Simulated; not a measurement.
An input for a plane-wave PAW code:

```yaml
crystal:
  lattice:
    - [4.0392989877, 0.0, 0.0]
    - [0.0, 4.1604779573, 0.0]
    - [0.0, 0.0, 6.9855297688]
  atoms:
    - { symbol: La, position: [0.5, 0.0, 0.2306538805] }
    - { symbol: La, position: [0.0, 0.5, 0.7693461195] }
    - { symbol: S, position: [0.5, 0.0, 0.6500205237] }
    - { symbol: S, position: [0.0, 0.5, 0.3499794763] }
    - { symbol: F, position: [0.0, 0.0, 0.0] }
    - { symbol: F, position: [0.5, 0.5, 0.0] }
basis:
  ecutwfc: 420
  ecutrho_ratio: 4
kpoints:
  mp_grid: { grid: [4, 4, 4] }
hamiltonian:
  xc: hse06
scf:
  occupations: { method: gaussian, width: 0.05 }
output:
  forces: true
  stress: true
  eigenvalues: true
```

Launched as:
```sh
dft run input.yaml --threads 4 --pin off --max-ram 8192MiB --backend cpu --events-out ev --progress --plain --runs-dir out
```

The chain of runs began from a cell as deposited in COD, expanded in volume.

Question: What will the run give?

Answer: Pressure -2.7 GPa, gap on the mesh 2.38 eV, largest force component 0.093 eV/Å (HSE06, scalar-relativistic).

Question: About how long does the run take on 4 threads of Arm Neoverse V1 (shared host), and how much memory does it need?

Answer: About 81 s, with a peak of 2.8 GiB.

What the program printed, in part:

```
Pseudopotentials: kind: paw
Pseudopotential: La, paw, valence charge 11, recommended cutoff 420 eV (normal), La.paw
Pseudopotential: S, paw, valence charge 6, recommended cutoff 420 eV (normal), S.paw
Pseudopotential: F, paw, valence charge 7, recommended cutoff 420 eV (normal), F.paw
Crystal: 6 atoms, lattice volume = 117.395 Å³
Basis set: ecut = 420 eV, 2307 PW (Γ), exchange–correlation on 54×60×96 points (8 copies of the dense FFT grid, shifted against one another)
Bands: 30, of which v1, the nominal top of the filled ones, is band 24 counted from 1 (23 counted from 0)
Symmetry: 8 space group operations
Space group: Pmmn (ITA 59), of the structure as read, at distance tolerance 4.9e-5 Å
k-points: 27 of 64
Initial density: superposition of atomic densities (neutral atoms: chi_scale 0, normalization atom), corrected by the library's trained network
Initial wavefunctions: pseudopotential atomic-orbital guess
```

```
SCF iter   1: F=—  HF=-15934.078294 eV  |F-HF|=—  |Δ(HF+E_count)|=         —  Δρ=2.90e-3  dr2=2.81e-3
SCF iter   2: F=—  HF=-15934.089057 eV  |F-HF|=—  |Δ(HF+E_count)|=   1.08e-2  Δρ=1.64e-3  dr2=1.14e-3
SCF iter   3: F=—  HF=-15934.090289 eV  |F-HF|=—  |Δ(HF+E_count)|=   1.23e-3  Δρ=8.51e-4  dr2=5.44e-4
SCF iter   4: F=-15934.090328 eV  HF=-15934.090386 eV  |F-HF|=5.78e-5  |Δ(HF+E_count)|=   9.74e-5  Δρ=2.55e-4  dr2=7.49e-5
SCF 1 stopped early in 4 iterations: F = -15934.090328 eV  dr2 = 7.49e-5
SCF iter   1: F=—  HF=-15944.515192 eV  |F-HF|=—  |Δ(HF+E_count)|=         —  Δρ=9.21e-3  dr2=1.83e-1
SCF iter   2: F=—  HF=-15944.448680 eV  |F-HF|=—  |Δ(HF+E_count)|=   6.65e-2  Δρ=5.75e-3  dr2=1.83e-2
SCF iter   3: F=—  HF=-15944.477366 eV  |F-HF|=—  |Δ(HF+E_count)|=   2.87e-2  Δρ=2.02e-3  dr2=4.92e-3
SCF iter   4: F=—  HF=-15944.475530 eV  |F-HF|=—  |Δ(HF+E_count)|=   1.84e-3  Δρ=8.51e-4  dr2=5.03e-4
SCF iter   5: F=—  HF=-15944.475450 eV  |F-HF|=—  |Δ(HF+E_count)|=   8.05e-5  Δρ=1.17e-4  dr2=1.72e-4
...
SCF 2 stopped early in 8 iterations: F = -15944.477199 eV  dr2 = 1.51e-6
...
SCF iter   5: F=-15944.475195 eV  HF=-15944.475195 eV  |F-HF|=2.36e-11  |Δ(HF+E_count)|=  9.59e-10  Δρ=3.63e-7  dr2=3.17e-10
SCF 3 converged in 5 iterations: F = -15944.475195 eV  dr2 = 3.17e-10
SCF iter   1: F=—  HF=-15944.475194 eV  |F-HF|=—  |Δ(HF+E_count)|=         —  Δρ=1.68e-6  dr2=2.91e-9
SCF iter   2: F=-15944.475194 eV  HF=-15944.475194 eV  |F-HF|=7.28e-12  |Δ(HF+E_count)|=  7.75e-10  Δρ=2.82e-7  dr2=5.66e-11
```

```
SCF 4 converged in 2 iterations: F = -15944.475194 eV  dr2 = 5.66e-11
hybrid SCF converged: 3 outer / 15 inner (+4 warm-up), last move |dexx| = 3.03e-10 eV, tail = 1.54e-10 eV
Free energy (F): -15944.475194 eV
Frozen-core exchange: fock
E sigma→0 (E₀):  -15944.475194 eV
Fermi energy:    9.529300 eV
--- Forces (eV/Å), atoms counted from 1 ---
  atom   1  La     0.00000000     0.00000000     0.02843891
  atom   2  La     0.00000000     0.00000000    -0.02843891
  atom   3  S      0.00000000     0.00000000     0.06086159
  atom   4  S      0.00000000     0.00000000    -0.06086159
  atom   5  F      0.00000000     0.00000000     0.09273072
  atom   6  F      0.00000000     0.00000000    -0.09273072
--- Stress (GPa, compression-positive) ---
       -1.705338       0.000000       0.000000
        0.000000      -4.578281       0.000000
        0.000000       0.000000      -1.923498
  P = ⅓ Tr σ = -2.7357 GPa (-27.357 kbar)
--- Band table (eV; the first three rows and the last of 27) ---
  k-point 0: bands = ["-25.7095", "-25.6280", "-17.6785", "-17.3291", "-8.2325", "-8.1988", "-8.1679", "-8.0876", "-8.0268", "-8.0086", "-3.6873", "-3.4894", "1.8766", "1.9163", "2.1137", "2.2388", "3.0257", "3.1016", "5.9557", "6.8431", "7.0494", "8.2079", "8.2162", "8.3375", "10.7211", "12.3746", "13.1517", "13.6167", "13.7042", "13.7385"]
  k-point 1: bands = ["-25.7045", "-25.6332", "-17.6779", "-17.3291", "-8.3657", "-8.1831", "-8.1536", "-8.0434", "-8.0236", "-7.9439", "-3.7350", "-3.4387", "1.8842", "1.9232", "2.1114", "2.2474", "3.0129", "3.0895", "5.9648", "6.8867", "7.1012", "7.8706", "8.1735", "8.2990", "10.9219", "12.0734", "13.2110", "13.5545", "13.6441", "13.6636"]
  k-point 2: bands = ["-25.6987", "-25.6392", "-17.6774", "-17.3291", "-8.4393", "-8.1623", "-8.1348", "-8.0651", "-8.0431", "-7.8597", "-3.7727", "-3.3977", "1.8919", "1.9302", "2.1095", "2.2535", "2.9998", "3.0773", "6.0054", "6.9334", "7.1575", "7.5253", "8.1358", "8.2557", "11.4234", "11.4802", "13.3060", "13.5221", "13.6273", "13.7116"]
  k-point 26: bands = ["-25.5904", "-25.5904", "-17.6076", "-17.6076", "-8.4815", "-8.4815", "-8.2950", "-8.2950", "-8.0914", "-8.0914", "-3.4911", "-3.4911", "1.7434", "1.7434", "2.6187", "2.6187", "3.1735", "3.1735", "5.6820", "5.6820", "7.1030", "7.1030", "7.7599", "7.7599", "13.6209", "13.6209", "13.8546", "13.8546", "13.9132", "13.9132"]
```

For elements this heavy, spin–orbit coupling would shift levels and gaps; it isn't included here. Pressures of hybrids are less tightly converged.
